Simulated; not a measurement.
**Calculated gradients around a point defect for Si3N4 with boron replacing Si**

Defect: boron replacing Si, cell charge -1, 42 atoms; a supercell of Si3N4 (space group P6_3/m) built from a structure deposited in the COD, with the ions relaxed around the defect (PBE).

Space group Pm (No. 6); a = 7.6170, b = 8.7402, c = 7.6170 Å, β = 120.00°.

| site | Wyckoff | site symmetry | x | y | z |
| --- | --- | --- | --- | --- | --- |
| B | 1b | m | 0.5946 | 0.5000 | 0.8228 |
| Si2 | 2c | 1 | 0.5927 | 0.1736 | 0.8256 |
| Si4 | 2c | 1 | 0.7671 | 0.3378 | 0.5982 |
| Si5 | 1a | m | 0.7670 | 0.0000 | 0.5943 |
| Si7 | 1b | m | 0.1844 | 0.5000 | 0.7701 |
| Si8 | 2c | 1 | 0.1730 | 0.1679 | 0.7679 |
| Si10 | 2c | 1 | 0.4085 | 0.3341 | 0.1765 |
| Si11 | 1a | m | 0.4056 | 0.0000 | 0.1744 |
| Si13 | 1b | m | 0.2427 | 0.5000 | 0.4193 |
| Si14 | 2c | 1 | 0.2289 | 0.1674 | 0.4045 |
| Si16 | 2c | 1 | 0.8219 | 0.3376 | 0.2225 |
| Si17 | 1a | m | 0.8222 | 0.0000 | 0.2268 |
| N19 | 1b | m | 0.3529 | 0.5000 | 0.6801 |
| N20 | 2c | 1 | 0.3304 | 0.1666 | 0.6649 |
| N22 | 2c | 1 | 0.6693 | 0.3346 | 0.3349 |
| N23 | 1a | m | 0.6662 | 0.0000 | 0.3331 |
| N25 | 1b | m | 0.6934 | 0.5000 | 0.6775 |
| N26 | 2c | 1 | 0.7003 | 0.1673 | 0.6701 |
| N28 | 2c | 1 | 0.0315 | 0.3353 | 0.7020 |
| N29 | 1a | m | 0.0296 | 0.0000 | 0.7012 |
| N31 | 1b | m | 0.3282 | 0.5000 | 0.0334 |
| N32 | 2c | 1 | 0.3296 | 0.1670 | 0.0308 |
| N34 | 2c | 1 | 0.3020 | 0.3329 | 0.3323 |
| N35 | 1a | m | 0.2977 | 0.0000 | 0.3289 |
| N37 | 1b | m | 0.9766 | 0.5000 | 0.3060 |
| N38 | 2c | 1 | 0.9656 | 0.1676 | 0.2925 |
| N40 | 2c | 1 | 0.6661 | 0.3451 | 0.9606 |
| N41 | 1a | m | 0.6652 | 0.0000 | 0.9654 |

One atom of each set is listed; the run and its k-mesh use a cell of 42 atoms with edges of 7.62, 7.62, 8.74 Å.

Level of theory: DFT, PBE, plane waves and PAW (field gradients read without the response of the frozen cores, which leaves them typically 4 to 6 % off), scalar-relativistic, 420 eV cutoff, Γ-centred 4×4×3 k-points, Fermi–Dirac smearing 0.01 eV, cell charge -1.

V_zz is the principal component of the electric field gradient with the largest magnitude, η = (V_xx − V_yy)/V_zz and C_Q = eQV_zz/h.

Moments used: Q(11B) = 40.59 mb; Q(14N) = 20.44 mb. A dash for C_Q marks nuclei without such a moment.

Task: List the sites by distance from the defect with their parameters.

Result: The run is not spin-polarised.

```tsv
site	atoms alike	distance (Å)	to the next image (Å)	V_zz (10²¹ V/m²)	η	C_Q (MHz)
B	1	0.00	7.62	-0.27	0.18	-0.261
N19	1	1.60	6.19	-5.82	0.22	-2.88
N25	1	1.62	6.17	-5.92	0.20	-2.93
N40	2	1.63	6.97	-5.88	0.24	-2.90
Si2	2	2.85	5.89	1.69	0.88	–
Si13	1	2.90	4.75	-2.10	0.99	–
Si11	1	5.67	5.67	0.99	0.27	–
N29	1	5.83	5.83	-5.20	0.11	-2.57
```

The nearest sites are listed, then the nearest (where missing) and the farthest of each element: 8 of 28 sites, with |V_zz| up to 5.56 on the others.

In the pure host the sites of N and Si aren't cubic and carry a gradient already, which isn't given here, so their values aren't the defect's effect alone.

The impurity has 4 N at 1.60–1.63 Å.

The defect repeats with the cell of 42 atoms, so it feels its images. Si11 and N29 lie about as near to a second image as to the first, so V_zz and η there (zeros too) aren't those beside a lone defect. The relaxation keeps the site symmetry m of the start, so the impurity can move only within its mirror plane; a start off the site could end lower. A uniform background compensates the cell's charge. Where η is near 1 the sign of V_zz means little.

The run behind this (42 atoms in its input) took 78 s on 4 threads of Intel Xeon 6975P-C (Granite Rapids), with a peak memory of 2.2 GiB. The command was `dft run input.yaml --threads 4 --pin off --max-ram 8192MiB --backend cpu --events-out ev --progress --plain --runs-dir out`. The machine was shared, and the program was a development build.
